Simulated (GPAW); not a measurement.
# HfS2 (P-3m1) in GPAW: convergence with density grid spacing (A)

Aim: find how far density grid spacing (A) must go before the results for HfS2 settle, at r2SCAN. This setting moves, with any that are tied to it; all else stays.

Program: GPAW 26.7.0. These are calculated values, not measurements. Logs are shortened: lines on timing, memory, paths and dates and some standing lists are left out, and cuts for length are marked. The log counts tension as positive stress, the text compression.

### 1 Starting point

The structure is trigonal, space group P-3m1 (No. 164). The conventional cell has a = 3.640 Å, b = 3.640 Å, c = 6.056 Å, α = 90.00°, β = 90.00°, γ = 120.00°. Hf (site symmetry -3m) has 6 S at 2.54 Å as nearest neighbours. S (site symmetry 3m) is surrounded by 3 Hf at 2.54 Å.

The cell is a database's computed one.

### 2 With density grid spacing (A) 0.24

run.py reads:

```python
from ase import Atoms
from ase.dft.bandgap import bandgap
from ase.io import write
from ase.units import GPa
from gpaw import GPAW, PW

atoms = Atoms(['Hf', 'S', 'S'],
              cell=[[3.63966418, 0.0, 0.0],
                    [-1.81983209, 3.1520416411, 0.0],
                    [0.0, 0.0, 6.05556247]],
              scaled_positions=[[0.0, 0.0, 0.0],
                                [0.3333333333, 0.6666666667, 0.23604795],
                                [0.6666666667, 0.3333333333, 0.76395205]],
              pbc=True)

calc = GPAW(mode=PW(600),
            h=0.24,
            xc='MGGA_X_R2SCAN+MGGA_C_R2SCAN',
            kpts={'size': (6, 6, 4), 'gamma': True},
            occupations={'name': 'fermi-dirac', 'width': 0.05},
            nbands=24,
            convergence={'density': 1e-05, 'energy': 1e-05},
            maxiter=100,
            txt='gpaw.txt')
atoms.calc = calc
energy = atoms.get_potential_energy()
forces = atoms.get_forces()
stress = atoms.get_stress()
calc.write('gs.gpw')
write('result.traj', atoms)
print(f'Energy: {energy:.6f} eV')
print('Forces (eV/A):')
print(forces.round(4))
print('Stress (GPa):', (stress / GPa).round(3))
print('Fermi level:', round(calc.get_fermi_level(), 4), 'eV')
print(f'Gap: {bandgap(calc)[0]:.4f} eV, direct: {bandgap(calc, direct=True)[0]:.4f} eV')
```

Potentials or basis: GPAW PAW data sets (gpaw-data 1.2.1), pw.

On the command line:

```sh
$ OMP_NUM_THREADS=1 python run.py
```

gpaw.txt:

```text
__  _  _
 | _ |_)|_||  |
 |__||  | ||/\| - 26.7.0

Input parameters:
  mode=PW(ecut=600.0),
  convergence={'density': 1e-05, 'energy': 1e-05},
  h=0.24,
  kpts=MonkhorstPack(size=(6, 6, 4), gamma=True),
  maxiter=100,
  nbands=24,
  occupations=Occupations(name='fermi-dirac', width=0.05),
  xc=XC(name='MGGA_X_R2SCAN+MGGA_C_R2SCAN')

Diagonalizing LCAO Hamiltonian
Converting LCAO to pw mode

            S

        S

       Hf

Atoms  # Å, Bohr magnetons
|   | symbol |         x |        y |        z |    initial magnetic moments |
|---|--------|-----------|----------|----------|-----------------------------|
| 0 |     Hf |  0.000000 | 0.000000 | 0.000000 | ( 0.0000,  0.0000,  0.0000) |
| 1 |      S | -0.000000 | 2.101361 | 1.429403 | ( 0.0000,  0.0000,  0.0000) |
| 2 |      S |  1.819832 | 1.050681 | 4.626159 | ( 0.0000,  0.0000,  0.0000) |

Unit cell  # Å
| periodic |         x |        y |        z |  lengths |     angles |
|----------|-----------|----------|----------|----------|------------|
|      yes |  3.639664 | 0.000000 | 0.000000 | 3.639664 |  90.000000 |
|      yes | -1.819832 | 3.152042 | 0.000000 | 3.639664 |  90.000000 |
|      yes |  0.000000 | 0.000000 | 6.055562 | 6.055562 | 120.000000 |

Number of symmetries: 12
Symmetry operations  # r_c * U_cc + t_c -> r_c
|    | kind |            matrix            |
|----|------|------------------------------|
|  0 |  σ   |  1, 1, 0,  0,-1, 0,  0, 0, 1 |
|  1 |  S6  |  1, 1, 0, -1, 0, 0,  0, 0,-1 |
|  2 |  E   |  1, 0, 0,  0, 1, 0,  0, 0, 1 |
|  3 |  C2  |  1, 0, 0, -1,-1, 0,  0, 0,-1 |
|  4 |  C2  |  0, 1, 0,  1, 0, 0,  0, 0,-1 |
|  5 |  C3  |  0, 1, 0, -1,-1, 0,  0, 0, 1 |
|  6 |  S6  |  0,-1, 0,  1, 1, 0,  0, 0,-1 |
|  7 |  σ   |  0,-1, 0, -1, 0, 0,  0, 0, 1 |
|  8 |  σ   | -1, 0, 0,  1, 1, 0,  0, 0, 1 |
|  9 |  i   | -1, 0, 0,  0,-1, 0,  0, 0,-1 |
| 10 |  C3  | -1,-1, 0,  1, 0, 0,  0, 0, 1 |
| 11 |  C2  | -1,-1, 0,  0, 1, 0,  0, 0,-1 |

BZ-sampling:
  Number of BZ points: 144
  Number of IBZ points: 24

  Monkhorst-Pack size: [6, 6, 4]
  Monkhorst-Pack shift: [0.08333333333333333, 0.08333333333333333, 0.125]

K-points  # in reciprocal-cell coordinates
|     |                                coordinates |     weight |
|-----|--------------------------------------------|------------|
|   0 | (  0.00000000,   0.00000000,   0.00000000) | 0.00694444 |
|   1 | (  0.00000000,   0.00000000,   0.25000000) | 0.01388889 |
|   2 | (  0.00000000,   0.00000000,   0.50000000) | 0.00694444 |
|   3 | (  0.16666667,   0.00000000,  -0.25000000) | 0.04166667 |
|   4 | (  0.16666667,   0.00000000,   0.00000000) | 0.04166667 |
|   5 | (  0.16666667,   0.00000000,   0.25000000) | 0.04166667 |
|   6 | (  0.16666667,   0.00000000,   0.50000000) | 0.04166667 |
|   7 | (  0.33333333,  -0.16666667,   0.00000000) | 0.04166667 |
|   8 | (  0.33333333,  -0.16666667,   0.25000000) | 0.08333333 |
|   9 | (  0.33333333,  -0.16666667,   0.50000000) | 0.04166667 |
| ... |                                            |            |
|  23 | (  0.50000000,   0.50000000,   0.50000000) | 0.02083333 |

Plane wave coefficients: 2364
Cutoff: 600.0 eV

Spin-components: 1 (collinear spins)
Bands:           24
Projectors:      16
Spin-degeneracy: 2
Datatype:        complex128

Parallelization:
  kpt:    1
  domain: 1
  band:   1

Density:
  Valence electrons: 24.0
  Components: 1
  Grid points: [16 16 27]
  Charge: 0.0  # |e|

Potential:
  Grid points: [16 16 27]

species:
  Hf:
    name:    Hafnium
    Z:       72.0
    valence: 12
    core:    60
    charge:  0.0  # [|e|]
    compensation charges:
      type: gauss
      rc: 0.41  # [Å]
      lmax: 2
    cutoffs:
      filter: 2.36  # [Å]
      core: 4.02  # [Å]
    projectors
    | kind |    occ | energy [eV] | rcut [Å] |
    |------|--------|-------------|----------|
    |   5s |  2.000 |     -66.831 |    1.397 |
    |   6s |  2.000 |      -5.097 |    1.397 |
    |   5p |  6.000 |     -35.599 |    1.307 |
    |   6p |  0.000 |      -1.401 |    1.307 |
    |   5d |  2.000 |      -2.699 |    1.334 |
    |    d |        |      24.513 |    1.334 |

    Using partial waves for Hf as LCAO basis

  S:
    name:    Sulfur
    Z:       16.0
    valence: 6
    core:    10
    charge:  0.0  # [|e|]
    compensation charges:
      type: gauss
      rc: 0.24  # [Å]
      lmax: 2
    cutoffs:
      filter: 1.77  # [Å]
      core: 1.66  # [Å]
    projectors
    | kind |    occ | energy [eV] | rcut [Å] |
    |------|--------|-------------|----------|
    |   3s |  2.000 |     -17.254 |    0.974 |
    |   3p |  4.000 |      -7.008 |    0.979 |
    |    s |        |       9.957 |    0.974 |
    |    p |        |      20.203 |    0.979 |
    |    d |        |       0.000 |    0.900 |

    Using partial waves for S as LCAO basis

Reference energy: -431601.355070  # eV

eigensolver:
  PPCG
  Converge bands: occupied
  niter=2

density mixing:
  MSR1-Mixer
  Pratt-step length: 0.05
  Maximum mixing coefficient: 0.75
  Old densities: 10
  SVD Regularization: 0.005
  Good broyden scale: 1.0
  Trust region scale: 1.0
  Backstep threshold: 4.0
  History deletion threshold: 6.0
  Fourier metric: weight=20.0, sigma=0.015

occupation numbers:
  Fermi-Dirac:
    width: 0.0500  # eV

poisson solver:
  ecut: 4800.0  # eV

xc functional:
  name: MGGA_X_R2SCAN+MGGA_C_R2SCAN with 2 nearest neighbor stencil

convergence criteria:
- Maximum integral of absolute [dens]ity change: 1e-05 electrons / valence electron
- Maximum [total energy] change in last 3 cyles: 1e-05 eV / valence electron
- Maximum integral of absolute [eigenst]ate change: 4e-08 eV^2 / valence electron
maximum number of iterations: 100

SCF iterations
|iter     | |      energy | eigst |  dens |
|---------|-|-------------|-------|-------|
|iter:   1| |  -46.877972 | -0.04 |       |
|iter:   2| |  -41.846012 | -1.45 | -1.04 |
|iter:   3| |  -42.547498 | -0.69 | -1.05 |
|iter:   4| |  -41.551287 | -1.07 | -1.08 |
|iter:   5| |  -41.490578 | -2.37 | -1.54 |
|iter:   6| |  -41.493334 | -3.06 | -1.84 |
|iter:   7| |  -41.493408 | -4.31 | -2.62 |
|iter:   8| |  -41.493382c| -5.45 | -3.17 |
|iter:   9| |  -41.493382c| -7.07 | -4.08 |
|iter:  10| |  -41.493382c| -7.91c| -4.45 |
|iter:  11| |  -41.493382c| -8.59c| -5.33c|

Converged in 11 steps
Energy contributions relative to reference atoms: (reference = -431601.355070)

Energy contributions:
  Kinetic:          23.250899
  Coulomb:         -24.984161
  Zero:             -0.530370
  External:          0.000000
  Xc:              -39.229751
  Entropy:          -0.000000
  Spinorbit:         0.000000
  ----------------------------
  Free energy:     -41.493382
  Extrapolated:    -41.493382

dipole moment: (-6.597114, -11.426537, -21.952155)  # |e|*Ang

Fermi level: 5.320
Eigenvalues  # (at kpt = [0.000, 0.000, 0.000])
| band index |      eig [eV] | occ [0-2] |
|------------|---------------|-----------|
|          0 |       -59.157 |     2.000 |
|        ... |               |           |
|          4 |        -8.975 |     2.000 |
|          5 |        -7.288 |     2.000 |
|          6 |        -0.047 |     2.000 |
|          7 |         1.695 |     2.000 |
|          8 |         1.696 |     2.000 |
|          9 |         4.502 |     2.000 |
[... 8 lines left out ...]
|         18 |        11.071 |     0.000 |
|         19 |        14.746 |     0.000 |
|        ... |               |           |
|         23 |        19.492 |     0.000 |

Gap: 1.555 eV
Transition (v -> c):
  (s=0, k=4, n=11, [0.17, 0.00, 0.00]) -> (s=0, k=23, n=12, [0.50, 0.50, 0.50])
Direct/indirect transitions are different
Direct gap: 2.319 eV
Transition at: (s=0, k=4, n=11, [0.17, 0.00, 0.00])

Forces  # eV/Ang
|        x |        y |        z |
|----------|----------|----------|
|  0.00000 | -0.00000 |  0.00000 |  # Hf   0
| -0.00000 |  0.00000 |  0.08889 |  # S    1
| -0.00000 |  0.00000 | -0.08889 |  # S    2

Stress tensor  # eV/Ang^3
|         x |         y |         z |
|-----------|-----------|-----------|
| -0.005426 |  0.000000 |  0.000000 |
|  0.000000 | -0.005426 | -0.000000 |
|  0.000000 | -0.000000 | -0.004539 |

# Writing to gs.gpw (mode='')
```

It took 40 s on 1 thread of Arm Neoverse V1, shared host; peak memory 0.3 GiB.

Results:

- Free energy: -41.4934 eV
- Pressure: 0.8 GPa
- Largest force: 0.089 eV/Å
- Band gap on the k mesh: 1.56 eV, indirect (least direct gap 2.32 eV)

### 3 With density grid spacing (A) 0.2

run.py: that of step 2 with these lines changed.

```diff
@@ -16,3 +16,3 @@
 calc = GPAW(mode=PW(600),
-            h=0.24,
+            h=0.2,
             xc='MGGA_X_R2SCAN+MGGA_C_R2SCAN',
```

Potentials or basis: GPAW PAW data sets (gpaw-data 1.2.1), pw.

On the command line:

```sh
$ OMP_NUM_THREADS=1 python run.py
```

Run time: 51 s. Hardware: 1 thread of Arm Neoverse V1, shared host; peak memory 0.31 GiB.

Results:

```yaml
Free_energy: -41.4966 eV
Pressure: 0.9 GPa
Largest_force: 0.091 eV/Å
Band_gap_on_the_k_mesh: 1.55 eV, indirect (least direct gap 2.32 eV)
```

### 4 With density grid spacing (A) 0.17

run.py: that of step 3 with these lines changed.

```diff
@@ -16,3 +16,3 @@
 calc = GPAW(mode=PW(600),
-            h=0.2,
+            h=0.17,
             xc='MGGA_X_R2SCAN+MGGA_C_R2SCAN',
```

On the command line:

```sh
$ OMP_NUM_THREADS=1 python run.py
```

It took 1.7 min on 1 thread of Arm Neoverse V1, shared host; peak memory 0.32 GiB.

What came out:

| Property | Result |
| --- | --- |
| Free energy | -41.4972 eV |
| Pressure | 0.9 GPa |
| Largest force | 0.091 eV/Å |
| Band gap on the k mesh | 1.55 eV, indirect (least direct gap 2.32 eV) |

### 5 With density grid spacing (A) 0.15

run.py: that of step 4 with these lines changed.

```diff
@@ -16,3 +16,3 @@
 calc = GPAW(mode=PW(600),
-            h=0.17,
+            h=0.15,
             xc='MGGA_X_R2SCAN+MGGA_C_R2SCAN',
```

On the command line:

```sh
$ OMP_NUM_THREADS=1 python run.py
```

Run time: 1.9 min. Hardware: 1 thread of Arm Neoverse V1, shared host; peak memory 0.33 GiB.

Results (log left out):

| Property | Result |
| --- | --- |
| Free energy | -41.4973 eV |
| Pressure | 0.9 GPa |
| Largest force | 0.091 eV/Å |
| Band gap on the k mesh | 1.55 eV, indirect (least direct gap 2.32 eV) |

### 6 With density grid spacing (A) 0.13

run.py: that of step 5 with these lines changed.

```diff
@@ -16,3 +16,3 @@
 calc = GPAW(mode=PW(600),
-            h=0.15,
+            h=0.13,
             xc='MGGA_X_R2SCAN+MGGA_C_R2SCAN',
```

Potentials or basis: GPAW PAW data sets (gpaw-data 1.2.1), pw.

On the command line:

```sh
$ OMP_NUM_THREADS=1 python run.py
```

Wall time 2.9 min (1 thread of Arm Neoverse V1, shared host); peak memory 0.35 GiB.

It converged, with:

```
Free energy            : -41.4975 eV
Pressure               : 0.9 GPa
Largest force          : 0.091 eV/Å
Band gap on the k mesh : 1.55 eV, indirect (least direct gap 2.32 eV)
```

### 7 With density grid spacing (A) 0.11

run.py: that of step 6 with these lines changed.

```diff
@@ -16,3 +16,3 @@
 calc = GPAW(mode=PW(600),
-            h=0.13,
+            h=0.11,
             xc='MGGA_X_R2SCAN+MGGA_C_R2SCAN',
```

On the command line:

```sh
$ OMP_NUM_THREADS=1 python run.py
```

Wall time 5.6 min (1 thread of Arm Neoverse V1, shared host); peak memory 0.41 GiB.

It converged, with:

```
Free energy            : -41.4977 eV
Pressure               : 0.9 GPa
Largest force          : 0.091 eV/Å
Band gap on the k mesh : 1.55 eV, indirect (least direct gap 2.32 eV)
```

### 8 With density grid spacing (A) 0.09

run.py: that of step 7 with these lines changed.

```diff
@@ -16,3 +16,3 @@
 calc = GPAW(mode=PW(600),
-            h=0.11,
+            h=0.09,
             xc='MGGA_X_R2SCAN+MGGA_C_R2SCAN',
```

On the command line:

```sh
$ OMP_NUM_THREADS=1 python run.py
```

Wall time 9.9 min (1 thread of Arm Neoverse V1, shared host); peak memory 0.53 GiB.

It converged, with:

```yaml
Free_energy: -41.4977 eV
Pressure: 0.9 GPa
Largest_force: 0.091 eV/Å
Band_gap_on_the_k_mesh: 1.55 eV, indirect (least direct gap 2.32 eV)
```

### 9 Summary

| density grid spacing (A) | energy less the tightest run, at zero smearing (meV/atom) | pressure (GPa) | SCF cycles | CPU time (s) | peak memory (GiB) |
| --- | --- | --- | --- | --- | --- |
| 0.24 | 1.45 | 0.82 | 11 | 40 | 0.3 |
| 0.2 | 0.36 | 0.87 | 11 | 51 | 0.31 |
| 0.17 | 0.19 | 0.87 | 11 | 100 | 0.32 |
| 0.15 | 0.13 | 0.87 | 11 | 110 | 0.33 |
| 0.13 | 0.07 | 0.87 | 11 | 170 | 0.35 |
| 0.11 | 0.02 | 0.87 | 11 | 330 | 0.41 |
| 0.09 | 0.00 | 0.87 | 11 | 590 | 0.53 |

Against the tightest run, the energy stays within 1 meV/atom from 0.2 on; the pressure stays within 0.1 GPa from 0.24 on. The tightest run that finished is the yardstick and may itself not be fully converged.

Caveats: the PAW data sets were made with another functional, which shifts forces and pressure a little; spin-orbit coupling is left out, which moves the levels of the heavy elements.
